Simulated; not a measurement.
# Nuclear-site quantities of SrTe as the cell is scaled

```yaml
crystal:
  lattice:
    - [4.08792, 0.00000, 0.00000]
    - [0.00000, 4.08792, 0.00000]
    - [0.00000, 0.00000, 4.08792]
  atoms:
    - { symbol: Sr, position: [0.00000, 0.00000, 0.00000] }
    - { symbol: Te, position: [0.50000, 0.50000, 0.50000] }
```

Atoms are numbered in the order listed.

Structure from Materials Project entry mp-10653 (possibly hypothetical), not relaxed further.

Spin–orbit coupling is left out, though it moves levels of the heavy atoms by tenths of an eV or more.

Theory: DFT, r2SCAN, all-electron PAW with datasets made for the crystal, scalar-relativistic.

The runs use a Γ-centred 6×6×6 k mesh, Fermi–Dirac smearing of 0.01 eV, cutoff 240 eV (chosen by the program for this cell), no spin polarisation.

The contact density is the mean electron density over the nuclear volume; its changes set Mössbauer isomer shifts. Changes below are taken from the unscaled cell, where it is 400516 e/Å³ at Sr1, 1.46605e+06 e/Å³ at Te2.

The datasets are made afresh for each cell, so very small changes are uncertain. Scalar relativity leaves out the p1/2 density at heavy nuclei.

**Question.** Does compression raise or lower the contact density at Sr1?

**Answer.** It raises it, by 0.87 e/Å³ over the whole range.

**Question.** Tabulate the changes with volume.

**Answer.** 
```tsv
V/V(cell)	P (GPa)	Δρ(0) Sr1 (e/Å³)	Δρ(0) Te2 (e/Å³)
0.9405	2.3	0.47	-1.47
1.0000	-0.3	0.00	0.00
1.0600	-2.2	-0.40	1.59
```

Time and hardware: 3 timed runs behind this (inputs of 2 atoms) took 7.9 to 16 s of wall time each, on one thread (processor not recorded). The program was a development build.
